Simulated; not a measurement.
The calculation used DFT PBE, scalar-relativistic, plane waves, PAW. Cutoff 420 eV, Γ-centred meshes of about 0.25 Å⁻¹ or finer for metals and 0.3 Å⁻¹ for insulators (2π included), Gaussian smearing. No spin polarisation. Cell and atoms relax within the symmetry of the start, first on a coarse mesh.

One candidate of a structure search for BaS was built on the sites of a database cell of TiO (P-6m2), with a guessed size:

Space group P-6m2 (No. 187). a = 4.168 Å, b = 4.168 Å, c = 4.452 Å, α = 90.00°, β = 90.00°, γ = 120.00°
| atom | site | symmetry | x | y | z |
| --- | --- | --- | --- | --- | --- |
| Ba | 1e | -6m2 | 0.6667 | 0.3333 | 0.0000 |
| S | 1b | -6m2 | 0.0000 | 0.0000 | 0.5000 |

Problem. What does it relax into?

Solution. It goes from P-6m2 at 33.5 Å³/atom to P-6m2 at 32.8 Å³/atom, and is of the tungsten carbide type. Conventional cell: a = 4.366 Å, c = 3.978 Å. Ba has 6 S at 3.21 Å; around S lie 6 Ba at 3.21 Å.

```cif
data_structure
_symmetry_space_group_name_H-M 'P-6m2'
_symmetry_Int_Tables_number 187
_cell_length_a 4.3655
_cell_length_b 4.3655
_cell_length_c 3.9782
_cell_angle_alpha 90.000
_cell_angle_beta 90.000
_cell_angle_gamma 120.000
_cell_volume 65.66
loop_
_atom_site_label
_atom_site_type_symbol
_atom_site_symmetry_multiplicity
_atom_site_Wyckoff_symbol
_atom_site_fract_x
_atom_site_fract_y
_atom_site_fract_z
_atom_site_occupancy
Ba1 Ba 1 e 0.66667 0.33333 0.00000 1
S1 S 1 b 0.00000 0.00000 0.50000 1
```

Problem. How far does this end lie above the lowest BaS cell of the search, and what is that cell?

Solution. It lies 137 meV/atom above the lowest cell, into which a cell as deposited in COD also relaxes. That cell is of the rock salt type. Space group Fm-3m (No. 225), cubic, a = 6.429 Å. Around Ba lie 6 S at 3.21 Å; around S lie 6 Ba at 3.21 Å. Counting S atoms around Ba (those within 1.25 times the shortest such distance or 1.15 times the sum of covalent radii, 1.27 where that leaves under three), the guess's end and the lowest cell both have Ba 6. The lowest cell has 33.2 Å³/atom and a gap of 2.23 eV on its mesh, against a gap of 2.04 eV for the guess's end.

Kohn–Sham gaps at this level usually fall short of measured ones. The guess's end is held by its symmetry and can be a saddle point. Forms with larger cells weren't tried and may lie lower. Some types were kept out of the candidates beforehand, so the set may lack a known form.

Time and hardware: 5 of the runs behind this (PBE cell relaxation; inputs of 2 atoms) needed 3.2 to 10 s of wall time each (median 4.5 s), on one thread of Intel Xeon 6975P-C (Granite Rapids). Launch command: `dft run input.yaml --threads 1 --pin off --max-ram 2560MiB --backend cpu --events-out ev --progress --plain --runs-dir out`. The hosts were shared, and the program was a development build.
